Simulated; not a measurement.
Clamped-ion strain scan in Zr₂N

Theory: DFT PBEsol, scalar-relativistic, plane waves, PAW. Settings: plane waves to 420 eV, k-mesh 10×10×14 (Γ-centred), Gaussian smearing 0.15 eV. No spin polarisation. Energies are free energies at this smearing, counted from the undisturbed cell; pressure is positive in compression.

The undisturbed cell (relaxed at this level; it needn't be the usual structure):

```
Zr N
1.0
     5.37005    0.00000    0.00000
     0.00000    5.37005    0.00000
     0.00000    0.00000    3.27262
Zr N
4 2
Direct
  0.29625 0.29625 0.00000
  0.70375 0.70375 0.00000
  0.79625 0.20375 0.50000
  0.20375 0.79625 0.50000
  0.00000 0.00000 0.00000
  0.50000 0.50000 0.50000
```

The cell is strained by ε times the Voigt pattern (0, 0, 0, 0, 1, 0) (xx, yy, zz, yz, xz, xy; engineering shear) with fractional coordinates fixed. The cell is metallic on the mesh throughout.

```tsv
ε	ΔE (meV/atom)
-0.1500	140.5
-0.0750	35.5
0.0000	0.0
0.0375	8.9
0.1125	79.5
0.1312	107.9
```

**Question.** Predict the stress summed along the pattern (GPa, tension positive) at each point.

**Answer.**
```
      ε  stress summed along the pattern (GPa, tension positive)
-0.1500                                                   -18.52
-0.0750                                                    -9.57
 0.0000                                                     0.00
 0.0375                                                     4.82
 0.1125                                                    14.19
 0.1312                                                    16.39
```

Cost: 6 of the runs behind this (PBEsol single point; inputs of 6 atoms) took 23 s to 1.8 min of wall time each (median 78 s), on 1 to 2 threads of Arm Neoverse V1 or Intel Xeon Platinum 8259CL (Skylake/Cascade Lake). Launch command of the longest: `dft run input.yaml --threads 1 --pin off --max-ram 2560MiB --backend cpu --events-out ev --progress --plain --runs-dir out`. The hosts were shared with other jobs. The program was a development build.
